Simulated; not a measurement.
# ZnNi (P4/mmm), clamped-ion strain scan

Level of theory: DFT PBEsol, scalar-relativistic, plane waves, PAW. Settings: plane waves to 420 eV, k-mesh 18×18×14 (Γ-centred), Gaussian smearing 0.15 eV. No spin polarisation. A magnetic state may lie lower. Energies are free energies at this smearing, counted from the undisturbed cell; pressure is positive in compression.

Zero of the scan (as given, not relaxed at this level; it stands at -9.1 GPa, and it needn't be the usual structure):

```yaml
crystal:
  lattice:
    - [2.75418, 0.00000, 0.00000]
    - [0.00000, 2.75418, 0.00000]
    - [0.00000, 0.00000, 3.21400]
  atoms:
    - { symbol: Zn, position: [0.50000, 0.50000, 0.50000] }
    - { symbol: Ni, position: [0.00000, 0.00000, 0.00000] }
```

The cell is strained by ε times the Voigt pattern (0, 0, 0, 0, 1, 0) (xx, yy, zz, yz, xz, xy; engineering shear) with fractional coordinates fixed. The cell is metallic on the mesh throughout. At -9 GPa the given cell is far from its own equilibrium, so these figures belong to a strongly strained crystal.

```csv
ε,ΔE (meV/atom),"stress summed along the pattern (GPa, tension positive)",pressure (GPa)
-0.1000,36.2,-9.87,-7.3
-0.0500,?,-4.97,?
0.0000,0.0,0.00,-9.1
0.0125,0.6,1.25,-9.1
0.0250,2.3,2.49,-9.0
0.0375,5.1,3.74,-8.8
0.0625,14.2,?,?
0.0750,20.4,7.43,-8.1
0.0875,27.7,8.65,-7.7
```

By symmetry 0.1000 repeats -0.1000, -0.0750 repeats 0.0750, 0.0500 repeats -0.0500, -0.0250 repeats 0.0250 in energy, with the opposite slope along the path.

Problem. Give the withheld values.

Solution. ΔE (meV/atom) at ε = -0.0500: 9.1; pressure (GPa) at ε = -0.0500: -8.7; stress summed along the pattern (GPa, tension positive) at ε = 0.0625: 6.20; pressure (GPa) at ε = 0.0625: -8.4.

Cost: 9 runs of about 3.1 core-minutes in all, on Arm Neoverse V2 (shared hosts).